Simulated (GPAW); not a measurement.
A run of GPAW 26.7.0 is set up as follows.

run.py

```python
from ase.eos import EquationOfState
from ase.io import Trajectory
from ase.spacegroup import crystal
from ase.units import GPa
from gpaw import GPAW, PW, setup_paths

setup_paths.insert(0, '.')

# Sb 4c
# Ga 4a
atoms = crystal(['Sb', 'Ga'],
                basis=[[0.25, 0.25, 0.25],
                       [0.0, 0.0, 0.0]],
                spacegroup=216, setting=1,  # F-43m
                cellpar=[6.118, 6.118, 6.118, 90.0, 90.0, 90.0],
                primitive_cell=True)

traj = Trajectory('eos.traj', 'w')
volumes, energies = [], []
for x in [0.94, 0.96, 0.98, 1.0, 1.02, 1.04, 1.06]:
    a = atoms.copy()
    a.set_cell(atoms.cell * x**(1 / 3), scale_atoms=True)
    calc = GPAW(mode=PW(600),
                xc='GGA_X_OPTX+GGA_C_LYP',
                kpts={'size': (6, 6, 6), 'gamma': True},
                occupations={'name': 'fermi-dirac', 'width': 0.05},
                nbands=18,
                convergence={'density': 1e-05, 'energy': 1e-05},
                eigensolver='davidson',
                maxiter=150,
                txt=f'eos-{x:.2f}.txt')
    a.calc = calc
    energies.append(a.get_potential_energy(force_consistent=True))
    volumes.append(a.get_volume())
    p = -a.get_stress()[:3].mean() / GPa
    calc.write(f'eos-{x:.2f}.gpw')
    traj.write(a)
    print(f'{x:.2f} {volumes[-1]:10.4f} A^3 {energies[-1]:14.6f} eV {p:9.3f} GPa', flush=True)

v0, e0, B = EquationOfState(volumes, energies, eos='birchmurnaghan').fit()
print(f'V0 = {v0:.4f} A^3, E0 = {e0:.6f} eV, B0 = {B / GPa:.2f} GPa')
```

Potentials or basis: PAW data sets generated in the run's folder for this functional, pw.

The run is started by

```console
$ gpaw-setup -f GGA_X_OPTX+GGA_C_LYP Ga Sb
$ OMP_NUM_THREADS=1 python run.py
```

Problem. What does it give for the equilibrium volume?

Solution. 30.97 Å³/atom (rough: see the caveat).

Problem. What does it give for the bulk modulus?

Solution. 35 GPa (rough).

Energy against volume, from the lowest point:
```tsv
volume (Å³/atom)	energy (meV/atom)
26.907	80.01
27.480	55.80
28.052	36.63
28.625	22.01
29.197	11.35
29.770	4.13
30.342	0.00
```

Caveat: the minimum lies near or beyond the end of the volumes run. The run has no spin-orbit coupling, so splittings on Sb are missing.

Time and hardware: the OLYP equation of state behind this (2 atoms in its input) took 2.1 min of wall time on one thread of AMD EPYC 7571. The host was shared, so the time is rough.
